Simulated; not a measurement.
# NbN: the cost of one run

Computed with an electronic-structure code (DFT PBE, scalar-relativistic, plane waves, PAW, unless a step's input says otherwise).

17 further runs of the same task are left out: 17 set aside as unsound or not needed.

### 1 The system as given

Symmetry: Fm-3m, No. 225, cubic system. The conventional cell has a = 4.421 Å, b = 4.421 Å, c = 4.421 Å, α = 90.00°, β = 90.00°, γ = 90.00°. Nb (site symmetry m-3m) has 6 N at 2.21 Å as nearest neighbours. Around N (site symmetry m-3m) lie 6 Nb at 2.21 Å.

Coordinates:

```cif
data_structure
_symmetry_space_group_name_H-M 'P 1'
_symmetry_Int_Tables_number 1
_cell_length_a 3.1264
_cell_length_b 3.1264
_cell_length_c 3.1264
_cell_angle_alpha 60.000
_cell_angle_beta 60.000
_cell_angle_gamma 60.000
_cell_volume 21.61
loop_
_atom_site_label
_atom_site_type_symbol
_atom_site_fract_x
_atom_site_fract_y
_atom_site_fract_z
_atom_site_occupancy
Nb1 Nb 0.50000 0.50000 0.50000 1
N1 N 0.00000 0.00000 0.00000 1
```

It is the result of an earlier relaxation at this level (volume 10.80 Å³/atom; gap on the mesh: none (metal)).

### 2 The scan

The energy is mapped over volume and the cell's shape.

First coordinate, volume per atom: 7 values from 9.51 to 12.10 Å³. Second coordinate, c/a of the conventional cell: 7 values from 0.923 to 1.083.

Nothing else is relaxed (symmetry fixes all fractional coordinates). Energies count from the relaxed crystal. Points are written as (first, second).

### 3 Grid point (10.37 Å³, 0.974)

Contents of input.yaml:

```yaml
crystal:
  lattice:
    - [0.0, 2.2003612138, 2.1422716778]
    - [2.2003612138, 0.0, 2.1422716778]
    - [2.2003612138, 2.2003612138, 0.0]
  atoms:
    - { symbol: Nb, position: [0.5, 0.5, 0.5] }
    - { symbol: "N", position: [0.0, 0.0, 0.0] }
basis:
  ecutwfc: 520.0
kpoints:
  mp_grid: { grid: [20, 20, 20] }
hamiltonian:
  xc: pbe
  pseudopotentials: { kind: paw, paw: { folder: soft_1 } }
scf:
  occupations: { method: gaussian, width: 0.15 }
output:
  forces: true
  stress: true
  eigenvalues: true
```

Launch:

```sh
> dft run input.yaml --threads 1 --pin off --max-ram 2048MiB --backend cpu --events-out ev --progress --plain --runs-dir out
```

Q: Estimate wall time and peak memory on 1 thread of Arm Neoverse N1, shared host.

About 32 s, with a peak of 0.52 GiB.
